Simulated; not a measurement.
Space group Pm-3m (No. 221). a = 4.098 Å, b = 4.098 Å, c = 4.098 Å, α = 90.00°, β = 90.00°, γ = 90.00°
```json
{"atom": "Rb", "site": "1b", "symmetry": "m-3m", "x": "0.5000", "y": "0.5000", "z": "0.5000"}
{"atom": "Au", "site": "1a", "symmetry": "m-3m", "x": "0.0000", "y": "0.0000", "z": "0.0000"}
```

Equation of state of this RbAu structure (not necessarily the ground state), with shape and atoms relaxed at each volume where symmetry leaves them free. Theory: DFT r2SCAN, scalar-relativistic, plane waves, PAW.

Plane waves to 500 eV, a k mesh through Γ of 10×10×10 on the computed 2-atom cell and Gaussian smearing (0.02 eV); no spin polarisation.

```csv
V (Å³/atom),E − E(largest V) (meV/atom),P (GPa),gap on mesh (eV)
30.281,17.19,2.79,0.18
31.313,2.18,1.89,0.28
32.345,-7.51,1.14,0.37
33.378,-12.79,0.51,0.45
34.410,-14.36,-0.01,0.53
35.442,-12.85,-0.45,0.61
36.475,-8.76,-0.81,0.68
37.851,0.00,-1.21,0.77
```

**Question.** Fit a third-order Birch–Murnaghan equation to E(V).

**Answer.** V0 = 34.39 Å³/atom, B0 = 16 GPa, B0' = 5.0.

Spin-orbit coupling is left out, which matters for the bands of heavy elements.

Wall time of the runs with 2 atoms in the input, where recorded: r2SCAN single point (7 runs), 6.9 to 8.1 s each on one thread of Arm Neoverse V2; r2SCAN cell relaxation, 19 s on one thread of Arm Neoverse V1. The times give a sense of scale, and aren't a controlled comparison. The hosts were shared, so the times are rough. The program was a development build.
